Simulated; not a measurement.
## Step by step: HgI, 15 steps of 2.0 fs from 300 K

Computed with DFT, LDA, all-electron LAPW, scalar-relativistic.

Command: `dft run input.yaml --threads 2 --pin off --max-ram 6144MiB --backend cpu --events-out ev --progress --plain --runs-dir out` The run took 24 min on 2 threads of Arm Neoverse V1, with other jobs on the host, peak memory 1.1 GiB.

```yaml
crystal:
  lattice:
    - [-2.46, 2.46, 5.82]
    - [2.46, -2.46, 5.82]
    - [2.46, 2.46, -5.82]
  atoms:
    - { symbol: Hg, position: [0.117, 0.117, 0.0] }
    - { symbol: Hg, position: [0.883, 0.883, 0.0] }
    - { symbol: I, position: [0.353, 0.353, 0.0] }
    - { symbol: I, position: [0.647, 0.647, 0.0] }
kpoints:
  mp_grid: { grid: [4, 4, 6] }
scf:
  occupations: { method: fermi_dirac, width: 0.08 }
hamiltonian:
  xc: lda
  pseudopotentials: { kind: all_electron, lapw: { basis_error: 0.001 } }
output:
  forces: true
  stress: true
md:
  timestep: 2.0
  n_steps: 15
  ensemble: nve
  temperature: 300
  initial_velocities: maxwell_boltzmann
  seed: 409728
```

No spin–orbit coupling, which matters for the heavy atoms here.

The cell comes from COD entry 1011075, which wasn't checked; take it as a given geometry. It is an old determination, and later ones may differ.

Each frame lists Cartesian positions (Å) and forces (eV/Å). Free energies count from the first step, -1454048.7816 eV.

Step 0 (t = 0.0 fs): E = 0.0 meV, T = 300 K, conserved energy 0.0 meV

```
Hg    0.0000    0.0000    1.3619     0.000   0.000  -0.675
Hg    0.0000    0.0000   10.2781     0.000   0.000   0.675
I     0.0000    0.0000    4.1089     0.000   0.000  -0.184
I     0.0000    0.0000    7.5311     0.000   0.000   0.184
```

Step 1 (t = 2.0 fs):

```
Hg   -0.0008   -0.0019    1.3624
Hg    0.0013   -0.0019   10.2758
I    -0.0015   -0.0001    4.1112
I     0.0007    0.0061    7.5317
```

Step 2 (t = 4.0 fs): E = +4.6 meV, T = 288 K, conserved energy 0.0 meV

```
Hg   -0.0017   -0.0038    1.3628     0.001  -0.002  -0.688
Hg    0.0026   -0.0038   10.2736    -0.001   0.004   0.725
I    -0.0029   -0.0002    4.1134     0.003   0.010  -0.199
I     0.0014    0.0122    7.5323    -0.003  -0.012   0.163
```

Step 3 (t = 6.0 fs): E = +6.7 meV, T = 283 K, conserved energy 0.0 meV

```
Hg   -0.0025   -0.0057    1.3631     0.002  -0.003  -0.693
Hg    0.0039   -0.0057   10.2715    -0.002   0.005   0.747
I    -0.0044   -0.0003    4.1155     0.005   0.015  -0.207
I     0.0022    0.0184    7.5330    -0.004  -0.018   0.152
```

Step 4 (t = 8.0 fs): E = +8.8 meV, T = 277 K, conserved energy 0.0 meV

```
Hg   -0.0033   -0.0076    1.3633     0.002  -0.004  -0.695
Hg    0.0052   -0.0076   10.2696    -0.003   0.007   0.768
I    -0.0059   -0.0004    4.1176     0.006   0.020  -0.215
I     0.0029    0.0245    7.5338    -0.006  -0.024   0.142
```

Step 5 (t = 10.0 fs): E = +10.7 meV, T = 272 K, conserved energy 0.0 meV

```
Hg   -0.0042   -0.0095    1.3633     0.003  -0.004  -0.696
Hg    0.0066   -0.0095   10.2678    -0.003   0.009   0.787
I    -0.0073   -0.0005    4.1196     0.008   0.025  -0.223
I     0.0036    0.0306    7.5345    -0.007  -0.029   0.132
```

Step 6 (t = 12.0 fs): E = +12.5 meV, T = 268 K, conserved energy 0.0 meV

```
Hg   -0.0050   -0.0114    1.3632     0.003  -0.005  -0.696
Hg    0.0079   -0.0115   10.2661    -0.004   0.010   0.804
I    -0.0088   -0.0005    4.1215     0.009   0.030  -0.231
I     0.0043    0.0367    7.5354    -0.009  -0.035   0.123
```

Step 7 (t = 14.0 fs): E = +14.1 meV, T = 264 K, conserved energy 0.0 meV

```
Hg   -0.0058   -0.0133    1.3629     0.004  -0.006  -0.693
Hg    0.0092   -0.0134   10.2647    -0.004   0.012   0.819
I    -0.0103   -0.0006    4.1234     0.010   0.034  -0.239
I     0.0050    0.0427    7.5362    -0.010  -0.040   0.114
```

Step 8 (t = 16.0 fs): E = +15.6 meV, T = 260 K, conserved energy 0.0 meV

```
Hg   -0.0067   -0.0152    1.3626     0.005  -0.006  -0.690
Hg    0.0105   -0.0153   10.2633    -0.005   0.013   0.832
I    -0.0117   -0.0007    4.1252     0.012   0.039  -0.248
I     0.0057    0.0488    7.5371    -0.011  -0.046   0.105
```

Step 9 (t = 18.0 fs): E = +16.9 meV, T = 256 K, conserved energy 0.0 meV

```
Hg   -0.0075   -0.0171    1.3620     0.005  -0.007  -0.684
Hg    0.0118   -0.0172   10.2622    -0.006   0.014   0.843
I    -0.0132   -0.0007    4.1269     0.013   0.044  -0.256
I     0.0064    0.0549    7.5380    -0.013  -0.051   0.097
```

Step 10 (t = 20.0 fs): E = +18.0 meV, T = 254 K, conserved energy 0.0 meV

```
Hg   -0.0083   -0.0190    1.3614     0.006  -0.008  -0.678
Hg    0.0131   -0.0191   10.2612    -0.006   0.016   0.853
I    -0.0146   -0.0007    4.1285     0.015   0.048  -0.265
I     0.0071    0.0609    7.5390    -0.014  -0.057   0.090
```

Step 11 (t = 22.0 fs): E = +19.0 meV, T = 251 K, conserved energy 0.0 meV

```
Hg   -0.0092   -0.0209    1.3606     0.006  -0.008  -0.669
Hg    0.0144   -0.0209   10.2604    -0.007   0.017   0.860
I    -0.0161   -0.0008    4.1301     0.016   0.053  -0.274
I     0.0078    0.0669    7.5400    -0.016  -0.062   0.083
```

Step 12 (t = 24.0 fs): E = +19.7 meV, T = 249 K, conserved energy 0.0 meV

```
Hg   -0.0100   -0.0228    1.3597     0.007  -0.009  -0.660
Hg    0.0157   -0.0228   10.2597    -0.007   0.018   0.865
I    -0.0175   -0.0008    4.1316     0.017   0.058  -0.282
I     0.0085    0.0729    7.5410    -0.017  -0.067   0.077
```

Step 13 (t = 26.0 fs): E = +20.3 meV, T = 248 K, conserved energy 0.0 meV

```
Hg   -0.0108   -0.0247    1.3587     0.008  -0.009  -0.649
Hg    0.0170   -0.0247   10.2592    -0.008   0.020   0.868
I    -0.0190   -0.0007    4.1330     0.019   0.062  -0.291
I     0.0092    0.0789    7.5420    -0.018  -0.073   0.071
```

Step 14 (t = 28.0 fs): E = +20.7 meV, T = 247 K, conserved energy 0.0 meV

```
Hg   -0.0116   -0.0266    1.3575     0.008  -0.009  -0.636
Hg    0.0183   -0.0266   10.2589    -0.009   0.021   0.869
I    -0.0204   -0.0007    4.1343     0.020   0.067  -0.300
I     0.0099    0.0849    7.5431    -0.020  -0.078   0.067
```

Step 15 (t = 30.0 fs): E = +20.9 meV, T = 246 K, conserved energy 0.0 meV

```
Hg   -0.0125   -0.0286    1.3562     0.009  -0.010  -0.623
Hg    0.0196   -0.0285   10.2587    -0.009   0.022   0.868
I    -0.0218   -0.0006    4.1355     0.022   0.071  -0.308
I     0.0105    0.0908    7.5442    -0.021  -0.083   0.063
```

Problem. Give the energy and forces of step 1.

Solution. E = +2.3 meV, T = 294 K, conserved energy 0.0 meV
```
Hg   -0.0008   -0.0019    1.3624     0.000  -0.001  -0.683
Hg    0.0013   -0.0019   10.2758    -0.001   0.002   0.701
I    -0.0015   -0.0001    4.1112     0.002   0.005  -0.192
I     0.0007    0.0061    7.5317    -0.002  -0.006   0.173
```

Problem. What is the mean temperature over the last 8 frames?

Solution. 251 K; so short a run of so small a cell isn't equilibrated.
